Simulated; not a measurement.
The system is Cu3N.

```
Cu N
1.0
     3.80700    0.00000    0.00000
     0.00000    3.80700    0.00000
     0.00000    0.00000    3.80700
Cu N
3 1
Direct
  0.00000 0.00000 0.50000
  0.00000 0.50000 0.00000
  0.50000 0.00000 0.00000
  0.00000 0.00000 0.00000
```

Base run:

```yaml
Program: an electronic-structure code
Functional: r2SCAN
Potentials_or_basis: all-electron LAPW, scalar-relativistic
Cutoff: 411 eV (chosen from the basis error)
Basis_error_allowed: 0.002 eV/atom
k_mesh: 7 × 7 × 7
Occupations: fermi-dirac, width 0.05 eV
Spin: no spin polarisation
```

Its results: pressure -2.0 GPa.

**Question.** After a change of settings the same cell gave: pressure 1.8 GPa. Which change was it?
A. functional from r2SCAN to PBEsol
B. functional from r2SCAN to LDA
C. functional from r2SCAN to PBE

**Answer.** C.

Timing: 4 timed runs behind this (inputs of 4 atoms) needed 16 to 19 s of wall time each, on 2 threads of Arm Neoverse V2. The hosts were shared, and the program was a development build.
